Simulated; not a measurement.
**GaN: band edges up the ladder**

The task, for GaN: read the levels at named points of the zone under several functionals.

Program: an electronic-structure code. Level of theory: DFT PBEsol, scalar-relativistic, plane waves, PAW, unless a step's input says otherwise. These are calculated values, not measurements.

That is the level of the relaxation; later steps name their own.

1 further run of the same task is left out (set aside as unsound or not needed).

**Measured values to compare with.**

A printed reference work, textbook reports, for a bulk crystal of GaN at 0 K: band gap 3.299 eV (direct).

The results are compared with them further down.

## Step 1: The structure to begin with

It takes space group F-43m (No. 216, cubic). Conventional cell: a = 4.498 Å, b = 4.498 Å, c = 4.498 Å, α = 90.00°, β = 90.00°, γ = 90.00°. Ga (site symmetry -43m) is surrounded by 4 N at 1.95 Å. N (site symmetry -43m) has 4 Ga at 1.95 Å as nearest neighbours.

Coordinates:

```xyz
2
Lattice="0.0000 2.2491 2.2491 2.2491 0.0000 2.2491 2.2491 2.2491 0.0000" Properties=species:S:1:pos:R:3 pbc="T T T"
Ga    0.0000    0.0000    0.0000
N     3.3737    3.3737    3.3737
```

It goes back to an entry of the Materials Project.

This cell was relaxed beforehand with the same method: volume 11.38 Å³/atom, gap on the mesh 1.70 eV.

## Step 2: Levels with PBEsol, 250 eV and coarse mesh

File input.yaml:

```yaml
crystal:
  lattice:
    - [0.0, 2.2491150733, 2.2491150733]
    - [2.2491150733, 0.0, 2.2491150733]
    - [2.2491150733, 2.2491150733, 0.0]
  atoms:
    - { symbol: Ga, position: [0.0, 0.0, 0.0] }
    - { symbol: "N", position: [0.75, 0.75, 0.75] }
basis:
  ecutwfc: 250
kpoints:
  mp_grid: { grid: [6, 6, 6] }
  band_path:
    path:
      - [0.0, 0.0, 0.0]
      - [-0.5, -0.5, 0.0]
      - [-0.375, -0.375, 0.25]
      - [-0.375, 0.0, 0.375]
      - [0.0, 0.0, 0.5]
      - [-0.5, -0.25, 0.25]
    npoints: 1
hamiltonian:
  xc: pbesol
scf:
  occupations: { method: gaussian, width: 0.02 }
  n_extra_bands: 4
output:
  forces: true
  stress: true
  eigenvalues: true
```

Command:

```
dft run input.yaml --threads 2 --pin off --max-ram 5120MiB --backend cpu --events-out ev --progress --plain --runs-dir out
```

Standard output:

```text
Warning: basis.ecutwfc = 250 eV is below the records' recommended 420 eV, and the density's cutoff is lower with it unless basis.ecutrho_ratio is high enough to keep the records' density cutoff: compare with a run at a higher cutoff
Warning: RAYON_NUM_THREADS=2 ignored (pool sized by the plan → 2); use --threads N
scf.n_extra_bands = 4 over 9 filled bands (N_el = 18.0): the run solves 13 bands
Engine: dft, x86_64-unknown-linux-gnu
Pseudopotentials: kind: paw
Pseudopotential: Ga, paw, valence charge 13, recommended cutoff 420 eV (normal), Ga.paw
Pseudopotential: N, paw, valence charge 5, recommended cutoff 420 eV (normal), N.paw
Functional definition: PBEsol
  exchange = pbesol_x
  correlation = pbesol_c
Crystal: 2 atoms, lattice volume = 22.754 Å³
Basis set: ecut = 250 eV, 181 PW (Γ), exchange–correlation on 36×36×36 points (8 copies of the dense FFT grid, shifted against one another)
Bands: 13, of which v1, the nominal top of the filled ones, is band 9 counted from 1 (8 counted from 0)
Symmetry: 24 space group operations
Space group: F-43m (ITA 216), of the structure as read, at distance tolerance 2.8e-5 Å
k-points: 16 of 216 (time reversal used)
Non-local potential: Ga, projectors of the file, l = 0: 2, l = 1: 2, l = 2: 3, l = 3: 1
Non-local potential: N, projectors of the file, l = 0: 2, l = 1: 2, l = 2: 1
PAW form: soft (Blöchl's): semilocal exchange-correlation on the pseudo side does not see the compensation charge
PAW frozen core: Ga, regenerated for the run's functional, and the local potential with it (the file was generated under x = pbe(κ = 0.804, μ = 0.2195149727645171), c = pbe(β = 0.06672455060314922))
PAW frozen core: N, regenerated for the run's functional, and the local potential with it (the file was generated under x = pbe(κ = 0.804, μ = 0.2195149727645171), c = pbe(β = 0.06672455060314922))
PAW one-centre angular grid: Ga, 590 points (default); XC on 64 Gauss nodes
PAW one-centre angular grid: N, 110 points (default); XC on 64 Gauss nodes
Initial density: superposition of atomic densities (neutral atoms: chi_scale 0, normalization atom), corrected by the library's trained network
Initial wavefunctions: pseudopotential atomic-orbital guess
Functional: x = pbesol(κ = 0.804, μ = 0.12345679012345678), c = pbesol(β = 0.046)
SCF iter   1: F=—  HF=-4120.737160 eV  |F-HF|=—  |Δ(HF+E_count)|=         —  Δρ=3.86e-2  dr2=1.93e-1  ethr=1.77e-3  ⟨swp⟩=4.8  Hψ=982  notcnv=0
preconditioner: auto → none  [insulator: Δε(μ)=1.009 eV  Ē_g=18.749 eV  σ=0.020 eV  W_gap=1.00  n_scr=8 (ndim 8)  ℏωp=33.0 eV  f_vac=0.007  D(μ)=0.00/eV (n_scr^D=0)  ε∞_Penn≈4.1]
SCF iter   2: F=—  HF=-4120.520197 eV  |F-HF|=—  |Δ(HF+E_count)|=   2.17e-1  Δρ=2.05e-2  dr2=6.40e-2  ethr=1.07e-3  ⟨swp⟩=2.0  Hψ=543  notcnv=0
SCF iter   3: F=—  HF=-4120.505716 eV  |F-HF|=—  |Δ(HF+E_count)|=   1.45e-2  Δρ=4.50e-3  dr2=2.15e-3  ethr=3.56e-4  ⟨swp⟩=2.3  Hψ=330  notcnv=0
SCF iter   4: F=—  HF=-4120.504831 eV  |F-HF|=—  |Δ(HF+E_count)|=   8.85e-4  Δρ=1.04e-3  dr2=1.25e-4  ethr=1.20e-5  ⟨swp⟩=2.0  Hψ=416  notcnv=0
SCF iter   5: F=—  HF=-4120.504836 eV  |F-HF|=—  |Δ(HF+E_count)|=   4.87e-6  Δρ=5.85e-5  dr2=3.41e-7  ethr=6.92e-7  ⟨swp⟩=1.9  Hψ=234  notcnv=0
SCF iter   6: F=—  HF=-4120.504841 eV  |F-HF|=—  |Δ(HF+E_count)|=   4.90e-6  Δρ=3.47e-6  dr2=1.02e-9  ethr=5.56e-10  ⟨swp⟩=5.0  Hψ=924  notcnv=0
SCF iter   7: F=-4120.504841 eV  HF=-4120.504841 eV  |F-HF|=1.09e-11  |Δ(HF+E_count)|=  5.89e-10  Δρ=3.52e-7  dr2=1.82e-11  ethr=5.67e-12  ⟨swp⟩=1.0  Hψ=627  notcnv=0
SCF 1 converged in 7 iterations: F = -4120.504841 eV  dr2 = 1.82e-11
NSCF: frozen V_eff on 6 k-points
SCF converged after 7 iterations
Free energy (F): -4120.504841 eV
Harris-Foulkes:  -4120.504841 eV  (|F-HF|=1.09e-11)
Internal energy: -4120.504841 eV  (E = F + TS)
E sigma→0 (E₀):  -4120.504841 eV
Fermi energy:    10.491040 eV
--- Per-component energies (eV) ---
  E_band       = -17.908879
  E_kinetic    = 250.252409
  E_local      = -1948.904465  (includes V_loc(G=0)·N_el)
  E_nonlocal   = 487.503060
  E_hartree    = 898.307221
  E_xc         = -128.593923
  E_vxc        = -135.015085  (∫ρ·V_xc dr)
  E_paw        = -2089.405306  (= ΣΔE_a)
  E_vpaw       = -468.334612  (= ΣTr[D̂ρ^β])
  E_aug_tail   = -0.024631  (compensation charges beyond the density's cutoff)
  E_ewald      = -1590.530283
  E_core_change = 0.891077  (= ΣΔE_core)
  E_smearing   = -0.000000  (= −TS)
  E_closure    = -0.000000  (closes the sum)
  Σ components = -4120.504841   (vs F -4120.504841, Δ=0.00e0)
--- Forces (eV/Å), atoms counted from 1 ---
  atom   1  Ga    -0.00000000     0.00000000     0.00000000
  atom   2  N      0.00000000     0.00000000    -0.00000000
  max |Σ_I F_I| component: 9.25e-17 eV/Å
--- Stress (GPa, compression-positive) ---
       12.429487       0.000000      -0.000000
       -0.000000      12.429487       0.000000
       -0.000000       0.000000      12.429487
  P = ⅓ Tr σ = 12.4295 GPa (124.295 kbar)
--- Band table (eV; the first three rows and the last of 16) ---
  k-point 0: bands = ["-6.5454", "-4.8172", "-4.8172", "-4.8172", "-4.5321", "-4.5321", "9.8728", "9.8728", "9.8728", "11.1089", "19.8559", "19.8559", "19.8559"]
  k-point 1: bands = ["-6.3256", "-4.8253", "-4.8253", "-4.6994", "-4.5856", "-4.5856", "7.2009", "9.4910", "9.4910", "12.7890", "18.7968", "20.2351", "20.2351"]
  k-point 2: bands = ["-6.0835", "-4.8384", "-4.8384", "-4.6321", "-4.6321", "-3.8272", "4.0583", "8.8716", "8.8716", "13.8977", "18.1862", "20.2233", "20.2233"]
  k-point 15: bands = ["-5.9600", "-4.7885", "-4.7547", "-4.6751", "-4.6350", "-2.2295", "3.6251", "6.0203", "6.0484", "14.8430", "17.4783", "20.8760", "20.9039"]
```

It took 2.9 s on 2 threads of AMD EPYC (Zen 3), shared host; peak memory 0.28 GiB.

Levels at named points, in eV from the top of the last band filled by count:

| point | band 7 | band 8 | band 9 | band 10 | band 11 | band 12 |
| --- | --- | --- | --- | --- | --- | --- |
| Γ | 0.00 | 0.00 | 0.00 | 1.24 | 9.98 | 9.98 |
| X | -6.57 | -3.05 | -3.05 | 2.93 | 6.28 | 11.38 |
| U | -6.28 | -4.68 | -2.54 | 4.60 | 7.59 | 10.77 |
| K | -6.28 | -4.68 | -2.54 | 4.60 | 7.59 | 10.77 |
| L | -7.48 | -1.26 | -1.26 | 4.19 | 8.39 | 10.07 |
| W | -6.10 | -4.14 | -4.02 | 5.93 | 8.11 | 9.88 |

## Step 3: The run at LDA

input.yaml, as its differences from that of step 2:

```diff
@@ -9,5 +9,5 @@
 basis:
-  ecutwfc: 250
+  ecutwfc: 420
 kpoints:
-  mp_grid: { grid: [6, 6, 6] }
+  mp_grid: { grid: [10, 10, 10] }
   band_path:
@@ -22,3 +22,3 @@
 hamiltonian:
-  xc: pbesol
+  xc: lda
 scf:
```

Command:

```
dft run input.yaml --threads 2 --pin off --max-ram 5120MiB --backend cpu --events-out ev --progress --plain --runs-dir out
```

Standard output:

```text
Warning: RAYON_NUM_THREADS=2 ignored (pool sized by the plan → 2); use --threads N
scf.n_extra_bands = 4 over 9 filled bands (N_el = 18.0): the run solves 13 bands
[... 4 set-up lines as earlier in the session ...]
Functional definition: SPW92
  exchange = slater_x
  correlation = pw_c
Crystal: 2 atoms, lattice volume = 22.754 Å³
Basis set: ecut = 420 eV, 459 PW (Γ)
Bands: 13, of which v1, the nominal top of the filled ones, is band 9 counted from 1 (8 counted from 0)
[... 2 set-up lines as earlier in the session ...]
k-points: 47 of 1000 (time reversal used)
[... 9 set-up lines as earlier in the session ...]
Functional: x = slater, c = lda
SCF iter   1: F=—  HF=-4082.083372 eV  |F-HF|=—  |Δ(HF+E_count)|=         —  Δρ=1.32e-2  dr2=3.81e-2  ethr=1.77e-3  ⟨swp⟩=5.1  Hψ=3287  notcnv=0
preconditioner: auto → none  [insulator: Δε(μ)=1.664 eV  Ē_g=18.671 eV  σ=0.020 eV  W_gap=1.00  n_scr=8 (ndim 8)  ℏωp=33.0 eV  f_vac=0.001  D(μ)=0.00/eV (n_scr^D=0)  ε∞_Penn≈4.1]
SCF iter   2: F=—  HF=-4082.073652 eV  |F-HF|=—  |Δ(HF+E_count)|=   9.72e-3  Δρ=4.72e-3  dr2=5.37e-3  ethr=2.12e-4  ⟨swp⟩=2.0  Hψ=1167  notcnv=0
SCF iter   3: F=—  HF=-4082.072231 eV  |F-HF|=—  |Δ(HF+E_count)|=   1.42e-3  Δρ=1.48e-3  dr2=1.86e-4  ethr=2.99e-5  ⟨swp⟩=2.8  Hψ=1124  notcnv=0
SCF iter   4: F=—  HF=-4082.072074 eV  |F-HF|=—  |Δ(HF+E_count)|=   1.57e-4  Δρ=3.98e-4  dr2=1.06e-5  ethr=1.03e-6  ⟨swp⟩=2.1  Hψ=1084  notcnv=0
SCF iter   5: F=—  HF=-4082.072071 eV  |F-HF|=—  |Δ(HF+E_count)|=   2.63e-6  Δρ=2.42e-5  dr2=7.16e-8  ethr=5.91e-8  ⟨swp⟩=2.6  Hψ=939  notcnv=0
SCF iter   6: F=-4082.072071 eV  HF=-4082.072071 eV  |F-HF|=1.27e-9  |Δ(HF+E_count)|=   3.08e-9  Δρ=4.21e-6  dr2=2.93e-9  ethr=3.98e-10  ⟨swp⟩=4.3  Hψ=2167  notcnv=0
SCF 1 converged in 6 iterations: F = -4082.072071 eV  dr2 = 2.93e-9
NSCF: frozen V_eff on 6 k-points
SCF converged after 6 iterations
Free energy (F): -4082.072071 eV
Harris-Foulkes:  -4082.072071 eV  (|F-HF|=1.27e-9)
Internal energy: -4082.072071 eV  (E = F + TS)
E sigma→0 (E₀):  -4082.072071 eV
Fermi energy:    10.254187 eV
--- Per-component energies (eV) ---
  E_band       = -11.708284
  E_kinetic    = 246.737667
  E_local      = -1948.690505  (includes V_loc(G=0)·N_el)
  E_nonlocal   = 477.504853
  E_hartree    = 893.867070
  E_xc         = -127.767943
  E_vxc        = -134.113795  (∫ρ·V_xc dr)
  E_paw        = -2035.001565  (= ΣΔE_a)
  E_vpaw       = -440.881817  (= ΣTr[D̂ρ^β])
  E_aug_tail   = 0.000110  (compensation charges beyond the density's cutoff)
  E_ewald      = -1590.530283
  E_core_change = 1.808524  (= ΣΔE_core)
  E_smearing   = -0.000000  (= −TS)
  E_closure    = -0.000000  (closes the sum)
  Σ components = -4082.072071   (vs F -4082.072071, Δ=0.00e0)
--- Forces (eV/Å), atoms counted from 1 ---
  atom   1  Ga    -0.00000000     0.00000000     0.00000000
  atom   2  N      0.00000000    -0.00000000     0.00000000
  max |Σ_I F_I| component: 1.85e-17 eV/Å
--- Stress (GPa, compression-positive) ---
       -5.456581      -0.000000      -0.000000
       -0.000000      -5.456581       0.000000
       -0.000000       0.000000      -5.456581
  P = ⅓ Tr σ = -5.4566 GPa (-54.566 kbar)
--- Band table (eV; the first three rows and the last of 47) ---
  k-point 0: bands = ["-6.4874", "-4.2231", "-4.2231", "-4.2231", "-3.9020", "-3.9020", "9.3689", "9.3689", "9.3689", "11.1393", "19.5236", "19.5236", "19.5236"]
  k-point 1: bands = ["-6.3758", "-4.2093", "-4.2093", "-4.1819", "-3.9033", "-3.9033", "8.2774", "9.2607", "9.2607", "11.9751", "19.0237", "19.6884", "19.6884"]
  k-point 2: bands = ["-6.1003", "-4.1775", "-4.1775", "-4.0057", "-3.9022", "-3.9022", "6.4514", "8.9923", "8.9923", "13.0273", "18.2522", "19.9554", "19.9554"]
  k-point 46: bands = ["-5.4786", "-4.0837", "-4.0372", "-3.9042", "-3.8748", "-1.7568", "3.5108", "5.7100", "5.7328", "15.1116", "17.4552", "20.0096", "20.3884"]
```

Wall time 4.7 s (2 threads of AMD EPYC (Zen 3), shared host); peak memory 0.3 GiB.

Levels at named points, in eV from the top of the last band filled by count:

| point | band 7 | band 8 | band 9 | band 10 | band 11 | band 12 |
| --- | --- | --- | --- | --- | --- | --- |
| Γ | 0.00 | 0.00 | 0.00 | 1.77 | 10.15 | 10.15 |
| X | -6.23 | -2.75 | -2.75 | 3.26 | 6.51 | 11.54 |
| U | -5.97 | -4.34 | -2.21 | 4.90 | 7.75 | 10.92 |
| K | -5.97 | -4.34 | -2.21 | 4.90 | 7.75 | 10.92 |
| L | -7.16 | -0.99 | -0.99 | 4.57 | 8.62 | 10.23 |
| W | -5.80 | -3.76 | -3.72 | 6.13 | 8.28 | 10.19 |

## Step 4: Levels with PBE0

input.yaml, as its differences from that of step 3:

```diff
@@ -11,3 +11,3 @@
 kpoints:
-  mp_grid: { grid: [10, 10, 10] }
+  mp_grid: { grid: [6, 6, 6] }
   band_path:
@@ -22,9 +22,7 @@
 hamiltonian:
-  xc: lda
+  xc: pbe0
 scf:
-  occupations: { method: gaussian, width: 0.02 }
+  occupations: { method: fixed }
   n_extra_bands: 4
 output:
-  forces: true
-  stress: true
   eigenvalues: true
```

Command:

```
dft run input.yaml --threads 2 --pin off --max-ram 5120MiB --backend cpu --events-out ev --progress --plain --runs-dir out
```

Standard output:

```text
Warning: RAYON_NUM_THREADS=2 ignored (pool sized by the plan → 2); use --threads N
scf.n_extra_bands = 4 over 9 filled bands (N_el = 18.0): the run solves 13 bands
[... 4 set-up lines as earlier in the session ...]
Functional definition: PBE0
  parameter a = 0.25
  parameter kappa = 0.804
  parameter beta = 0.06672455060314922
  exchange = (1 - a)*pbe_x(kappa = kappa, mu = beta*pi^2/3) + a*exact_x
  correlation = pbe_c(beta = beta)
davidson cushion auto → on  (no smearing: the cushion is to keep the highest requested band from converging to the state above it; pin scf.eigensolver.cushion to override)
Crystal: 2 atoms, lattice volume = 22.754 Å³
Basis set: ecut = 420 eV, 459 PW (Γ)
Bands: 13, of which v1, the nominal top of the filled ones, is band 9 counted from 1 (8 counted from 0)
[... 2 set-up lines as earlier in the session ...]
k-points: 16 of 216 (time reversal used)
[... 9 set-up lines as earlier in the session ...]
Functional: x = pbe(κ = 0.804, μ = 0.2195149727645171), c = pbe(β = 0.06672455060314922), warm-up for x = 0.75 pbe(κ = 0.804, μ = 0.2195149727645171) + 0.25 exact, c = pbe(β = 0.06672455060314922)
SCF iter   1: F=—  HF=-4167.891882 eV  |F-HF|=—  |Δ(HF+E_count)|=         —  Δρ=6.27e-4  dr2=2.38e-5  ethr=1.77e-3  ⟨swp⟩=2.0  Hψ=1439  notcnv=0
preconditioner: auto → none  [insulator: Δε(μ)=1.752 eV  Ē_g=18.804 eV  n_scr=8 (ndim 8)  ℏωp=33.0 eV  f_vac=0.001]
SCF iter   2: F=-4167.892052 eV  HF=-4167.892011 eV  |F-HF|=4.12e-5  |Δ(HF+E_count)|=   1.29e-4  Δρ=3.57e-4  dr2=1.08e-5  ethr=1.32e-7  ⟨swp⟩=4.6  Hψ=893  notcnv=0
SCF 1 stopped early in 2 iterations: F = -4167.892052 eV  dr2 = 1.08e-5
Initial density: handed on by an earlier stage of this run
Initial wavefunctions: those handed on with the density
Functional: x = 0.75 pbe(κ = 0.804, μ = 0.2195149727645171) + 0.25 exact, c = pbe(β = 0.06672455060314922)
Frozen-core exchange: fock
SCF iter   1: F=—  HF=-4168.495995 eV  |F-HF|=—  |Δ(HF+E_count)|=         —  Δρ=1.65e-2  dr2=2.47e-2  ethr=5.99e-7  ⟨swp⟩=5.9  Hψ=1126  notcnv=0
preconditioner: auto → none  [insulator: Δε(μ)=3.624 eV  Ē_g=22.792 eV  n_scr=8 (ndim 8)  ℏωp=33.0 eV  f_vac=0.001]
SCF iter   2: F=—  HF=-4168.484665 eV  |F-HF|=—  |Δ(HF+E_count)|=   1.13e-2  Δρ=4.20e-3  dr2=3.26e-3  ethr=5.99e-7  ⟨swp⟩=4.0  Hψ=896  notcnv=0
SCF iter   3: F=—  HF=-4168.494649 eV  |F-HF|=—  |Δ(HF+E_count)|=   9.98e-3  Δρ=4.42e-3  dr2=1.79e-3  ethr=5.99e-7  ⟨swp⟩=4.0  Hψ=891  notcnv=0
SCF iter   4: F=—  HF=-4168.494368 eV  |F-HF|=—  |Δ(HF+E_count)|=   2.81e-4  Δρ=1.48e-3  dr2=1.93e-4  ethr=5.99e-7  ⟨swp⟩=3.6  Hψ=699  notcnv=0
SCF iter   5: F=—  HF=-4168.494578 eV  |F-HF|=—  |Δ(HF+E_count)|=   2.10e-4  Δρ=6.24e-4  dr2=5.79e-5  ethr=5.99e-7  ⟨swp⟩=3.1  Hψ=549  notcnv=0
iter 6 solved again at ethr=2.11e-8 eV; its pass at ethr=3.02e-7 eV (dr2=3.79e-6 eV) is discarded
SCF iter   6: F=-4168.494558 eV  HF=-4168.494561 eV  |F-HF|=3.08e-6  |Δ(HF+E_count)|=   1.69e-5  Δρ=1.23e-4  dr2=7.44e-6  ethr=2.11e-8  ⟨swp⟩=2.1  Hψ=1099  notcnv=0
SCF 2 stopped early in 6 iterations: F = -4168.494558 eV  dr2 = 7.44e-6
hybrid outer 1: dexx = +1.109e-2 eV, tail = 3.84e-5 eV
Frozen-core exchange: fock
SCF iter   1: F=—  HF=-4168.494315 eV  |F-HF|=—  |Δ(HF+E_count)|=         —  Δρ=3.16e-5  dr2=2.64e-7  ethr=1.07e-6  ⟨swp⟩=2.8  Hψ=522  notcnv=0
preconditioner: auto → none  [insulator: Δε(μ)=3.697 eV  Ē_g=22.638 eV  n_scr=8 (ndim 8)  ℏωp=33.0 eV  f_vac=0.002]
SCF iter   2: F=—  HF=-4168.494316 eV  |F-HF|=—  |Δ(HF+E_count)|=   1.19e-6  Δρ=2.52e-5  dr2=1.36e-7  ethr=7.76e-10  ⟨swp⟩=4.0  Hψ=883  notcnv=0
iter 3 solved again at ethr=7.52e-12 eV; its pass at ethr=6.30e-10 eV (dr2=1.35e-9 eV) is discarded
SCF iter   3: F=-4168.494316 eV  HF=-4168.494316 eV  |F-HF|=3.83e-9  |Δ(HF+E_count)|=   3.81e-8  Δρ=4.64e-6  dr2=3.76e-9  ethr=7.52e-12  ⟨swp⟩=4.0  Hψ=1191  notcnv=0
SCF 3 converged in 3 iterations: F = -4168.494316 eV  dr2 = 3.76e-9
hybrid outer 2: dexx = +6.026e-7 eV, tail = 2.50e-8 eV, Δε = 3.76e-3 eV (about 1.22e-4 eV left of the loop's levels)
NSCF: frozen V_eff on 6 k-points
hybrid SCF converged: 2 outer / 9 inner (+2 warm-up), last move |dexx| = 6.03e-7 eV, tail = 2.50e-8 eV
Stability not checked: this state was not tested for a lower state beside it, because the functional holds exact exchange (a hybrid, or Hartree-Fock), whose exchange loop this test does not read (fock_operator; see scf.lower_state_search)
Free energy (F): -4168.494316 eV
Frozen-core exchange: fock
Harris-Foulkes:  -4168.494316 eV  (|F-HF|=3.83e-9)
Internal energy: -4168.494316 eV  (E = F + TS)
E sigma→0 (E₀):  -4168.494316 eV
Fermi energy:    8.535311 eV
--- Per-component energies (eV) ---
  E_band       = -52.734472
  E_kinetic    = 246.914800
  E_local      = -1948.944137  (includes V_loc(G=0)·N_el)
  E_nonlocal   = 475.138897
  E_hartree    = 900.448363
  E_xc         = -99.213220
  E_vxc        = -103.450786  (∫ρ·V_xc dr)
  E_exx        = -69.493540  (= α·E_x^exact, valence–valence)
  E_paw        = -2082.855233  (= ΣΔE_a)
  E_vpaw       = -384.303675  (= ΣTr[D̂ρ^β])
  E_aug_tail   = 0.000125  (compensation charges beyond the density's cutoff)
  E_ewald      = -1590.530283
  E_core_change = 0.039914  (= ΣΔE_core)
  E_smearing   = -0.000000  (= −TS)
  E_closure    = -0.000000  (closes the sum)
  Σ components = -4168.494316   (vs F -4168.494316, Δ=-9.09e-13)
--- Band table (eV; the first three rows and the last of 16) ---
  k-point 0: bands = ["-9.0012", "-7.1969", "-7.1969", "-7.1969", "-6.8778", "-6.8778", "8.5353", "8.5353", "8.5353", "12.2334", "21.2484", "21.2484", "21.2484"]
  k-point 1: bands = ["-8.7602", "-7.1645", "-7.1645", "-6.9928", "-6.8795", "-6.8795", "6.1158", "8.2371", "8.2371", "13.9193", "20.1944", "21.6428", "21.6428"]
  k-point 2: bands = ["-8.4775", "-7.1197", "-7.1197", "-6.8612", "-6.8612", "-6.0700", "2.6962", "7.7098", "7.7098", "15.2011", "19.6217", "21.5529", "21.5529"]
  k-point 15: bands = ["-8.3350", "-7.0494", "-7.0056", "-6.9003", "-6.8428", "-4.4095", "2.2527", "4.7654", "4.8340", "15.8111", "18.9862", "22.3032", "22.4633"]
```

It took 97 s on 2 threads of AMD EPYC (Zen 3), shared host; peak memory 0.79 GiB.

Levels at named points, in eV from the top of the last band filled by count:

```
point  band 7  band 8  band 9  band 10  band 11  band 12
    Γ    0.00    0.00    0.00     3.70    12.71    12.71
    X   -6.64   -2.95   -2.95     5.18     8.93    14.38
    U   -6.31   -4.65   -2.37     6.96    10.40    13.63
    K   -6.31   -4.65   -2.37     6.96    10.40    13.63
    L   -7.64   -1.06   -1.06     6.85    11.20    12.69
    W   -6.11   -4.08   -3.92     8.28    11.12    12.73
```

(Part 1 of 2 ends here.)
